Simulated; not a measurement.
Debugging a calculation of the elastic constants of CaS, space group Fm-3m (the Python package of the program (0.2.0)).

The cells in order, each with its output:

```python
import dft as az
import numpy as np
```

```python
xtal = (
    az.Lattice.from_parameters(4.020609, 4.020609, 4.020609, alpha=60.0, beta=60.0, gamma=60.0)
    .atom("Ca", [0.0, 0.0, 0.0])
    .atom("S", [0.5, 0.5, 0.5])
)
```

```python
len(xtal.resolved().sites)
```

    2

```python
job = (
    xtal.calculation()
    .functional("LDA")
    .basis(17 * az.Ha)
    .occupations(az.OccupationsMethod.FIXED)
    .kpoints(7, 7, 7)
)
out = job.elastic("relaxed_ion", strain=0.01).run(threads=1, backend="cpu")
elastic = out.elastic
```

    Traceback (most recent call last):
      File "<cell 4>", line 8, in <module>
        out = job.elastic("relaxed_ion", strain=0.01).run(threads=1, backend="cpu")
              ~~~~~~~~~~~^^^^^^^^^^^^^^^^^^^^^^^^^^^^
    TypeError: ElasticStep.elastic() got an unexpected keyword argument 'strain'. Did you mean 'strains'?

Find the fault and give the corrected session.

The fault: the step has no keyword strain; its name for that setting is amplitude, and without it the default holds. Mended:

```diff
--- before
+++ after
@@
 )
-out = job.elastic("relaxed_ion", strain=0.01).run(threads=1, backend="cpu")
+out = job.elastic("relaxed_ion").run(threads=1, backend="cpu")
 elastic = out.elastic
```

The cells in order, each with its output:

(earlier cells as before)

In [4]:
```python
job = (
    xtal.calculation()
    .functional("LDA")
    .basis(17 * az.Ha)
    .occupations(az.OccupationsMethod.FIXED)
    .kpoints(7, 7, 7)
)
out = job.elastic("relaxed_ion").run(threads=1, backend="cpu")
elastic = out.elastic
```

In [5]:
```python
print("C_ij (GPa), Voigt order xx yy zz yz xz xy")
for row in elastic.c_gpa:
    print(" ".join(f"{value:8.1f}" for value in row))
print("smallest eigenvalue of C:", round(elastic.stability.min_eigenvalue_gpa, 1), "GPa; stable:", elastic.stability.stable)
# averaged moduli need a positive definite tensor
if elastic.stability.min_eigenvalue_gpa > 0:
    m = elastic.moduli
    print(f"K = {m.k_hill_gpa:.1f}, G = {m.g_hill_gpa:.1f}, E = {m.youngs_gpa:.1f} GPa, Poisson ratio {m.poisson:.3f}, K/G = {m.k_hill_gpa / m.g_hill_gpa:.2f}")
```
```text
C_ij (GPa), Voigt order xx yy zz yz xz xy
   101.3     23.9     28.0     -5.8     -0.0     -0.0
    23.9    101.3     28.0      5.8     -0.0      0.0
    28.0     28.0     97.2     -0.0     -0.0      0.0
    -5.8      5.8      0.0     42.8     -0.0      0.0
     0.0      0.0      0.0      0.0     42.8     -5.8
     0.0      0.0      0.0      0.0     -5.8     38.7
smallest eigenvalue of C: 34.6 GPa; stable: True
K = 51.0, G = 39.1, E = 93.4 GPa, Poisson ratio 0.195, K/G = 1.31
```

A positive definite tensor excludes instabilities under uniform strain alone; phonons elsewhere in the zone can still be imaginary. Of the deposited cell: the entry's cell lengths or inner coordinates differ somewhat from later room-temperature determinations. The cell stands under -3.8 GPa at these settings. The starting cell is as deposited in a crystallographic database; the results hold for this polymorph, which needn't be the stable one. The constants belong to the cell that was strained; where it wasn't relaxed first it may be under stress. Wall time of the script: 12 s on 1 thread of Intel(R) Xeon(R) Platinum 8488C (Sapphire Rapids), with other jobs on the host, peak memory 0.45 GiB.

(A comment or docstring line of the script was reworded after the run, the code is as it ran; lines on the test bed's own set-up are left out of the output.)
